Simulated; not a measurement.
**Computed properties of AgBiS2**

```yaml
crystal:
  lattice:
    - [2.02487, 1.16906, 6.36969]
    - [-2.02487, 1.16906, 6.36969]
    - [0.00000, -2.33812, 6.36969]
  atoms:
    - { symbol: Ag, position: [0.50000, 0.50000, 0.50000] }
    - { symbol: Bi, position: [0.00000, 0.00000, 0.00000] }
    - { symbol: S, position: [0.24741, 0.24741, 0.24741] }
    - { symbol: S, position: [0.75259, 0.75259, 0.75259] }
```

Atoms are numbered in the order listed.

The cell is the one relaxed in the Materials Project (mp-29678), not relaxed further here; entries there can be hypothetical.

No spin–orbit coupling, which matters for the heavy atoms here.

All numbers are computed: DFT, PBEsol, all-electron LAPW, scalar-relativistic; DFT, PBEsol, PAW with the program's default frozen-core files, scalar-relativistic; DFT, PBEsol, all-electron PAW with datasets made for the crystal, scalar-relativistic.

For LAPW: a Γ-centred 8×8×8 k mesh, Fermi–Dirac smearing of 0.03 eV, basis error target 0.5 meV/atom, no spin polarisation. PAW takes a cutoff of 420 eV at this cell (files made with PBE, cores remade for this functional). The crystal-made all-electron datasets (AE datasets) take a cutoff of 260 eV at this cell. The runs share mesh, smearing and spin set-up. Values come from LAPW unless marked.

No spin–orbit coupling: at heavy atoms the gradients can be off by tens of per cent for that reason.

```json
{"Pressure at this cell": "-37.8 kbar", "Löwdin charges (with 0.19 e of the cell spilling out of the atomic basis, so their sizes and signs hang on that basis)": "Ag1 0.54, Bi2 0.75, S3 -0.55 e", "Field gradients Vzz (crystal-made datasets)": "Ag1 0.72 (η = 0.00), Bi2 2.66 (η = 0.00), S3 -0.26 (η = 0.00) in 10²¹ V/m²", "Smallest direct gap on the path": "1.17 eV", "Largest force": "0.100 eV/Å on S3", "Volume per atom": "22.62 Å³"}
```

**Question.** Predict this quantity. Band gap.

**Answer.** 0.40 eV, indirect from the line Γ–S0 (0.345, -0.345, 0) to T (0.5, 0.5, 0.5).

**Question.** Give the computed value. Stress xx, yy, zz (compression positive).

**Answer.** -3.81, -3.81, -3.74 GPa.

**Question.** Predict this quantity. Bader charges (from the PAW run).

**Answer.** Ag1 +0.42, Bi2 +1.21, S3 -0.81 e.

Run times: 3 timed runs behind this (inputs of 4 atoms) took 41 s to 2.7 min of wall time each, on one thread of Arm Neoverse V1. Launch command: `dft run input.yaml --threads 1 --pin off --max-ram 4096MiB --backend cpu --events-out ev --progress --plain --runs-dir out`. The hosts were shared, so the times are rough. The program was a development build.
